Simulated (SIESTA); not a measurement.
Crystal: BeCl2.

```
Cl Be
1.0
    -2.64250    4.90350    2.61350
     2.64250   -4.90350    2.61350
     2.64250    4.90350   -2.61350
Cl Be
4 2
Direct
  0.61171 0.29300 0.90471
  0.38829 0.70700 0.09529
  0.88829 0.79300 0.68129
  0.11171 0.20700 0.31871
  0.75000 0.75000 0.00000
  0.25000 0.25000 0.00000
```

| Item | Value |
| --- | --- |
| Program | SIESTA 5.4.2 |
| Task | single point |
| Functional | PBE |
| Potentials or basis | PseudoDojo 0.4 standard (PBE files) |
| Basis | DZP (energy shift 0.003 Ry; two zetas on semicore shells) |
| Grid cutoff | 800 Ry |
| Energy shift | 0.003 Ry |
| k mesh | 7 × 7 × 7 |
| Occupations | fermi-dirac, width 0.05 eV |
| Spin | no spin polarisation |

On this cell: pressure 2.5 GPa; largest force 0.592 eV/Å; band gap on the k mesh 6.63 eV, indirect (least direct gap 6.93 eV).

The same run follows on a disturbed copy (atoms moved at random, drawn with an rms of 0.05 Å):

```xyz
6
Lattice="-2.6425 4.9035 2.6135 2.6425 -4.9035 2.6135 2.6425 4.9035 -2.6135" Properties=species:S:1:pos:R:3 pbc="T T T"
Cl    1.5794    5.9717   -0.0101
Cl    1.1162   -1.1121    2.6561
Cl    1.5176    3.8329    2.6414
Cl    1.1137    1.0385   -0.0093
Be   -0.0251    0.0177    3.9747
Be    0.0487   -0.0134    1.2988
```

Q: What changes?

A: The energy moves by +9.7 meV/atom; pressure 2.6 GPa; largest force 1.111 eV/Å; band gap on the k mesh 6.59 eV, indirect (least direct gap 6.89 eV).

Forces in eV/Å, atoms in the order of the input:
```
Cl  -0.481  0.551  0.079
Cl   0.101 -0.171 -0.060
Cl  -0.396 -0.478 -0.049
Cl   0.754  0.782  0.234
Be  -0.036 -0.432 -0.677
Be   0.060 -0.251  0.474
```

Stress tensor (GPa, compression positive):
```
2.29 0.73 0.26
0.73 2.39 0.45
0.26 0.45 3.22
```

Caveats: short orbitals over semicore shells can move pressures by several GPa; an odd mesh through Γ misses points on the zone boundary, where band edges often lie; the basis of atomic orbitals isn't converged, which shifts pressures, moduli and gaps.

Timing: of two timed runs behind this (PBE single point; inputs of 6 atoms), the shorter took 56 s of wall time and the longer 61 s, on one thread of Arm Neoverse V1. Launch command: `siesta < BeCl2.fdf > BeCl2.out 2>&1`. The hosts were shared with other jobs, which can slow a run.
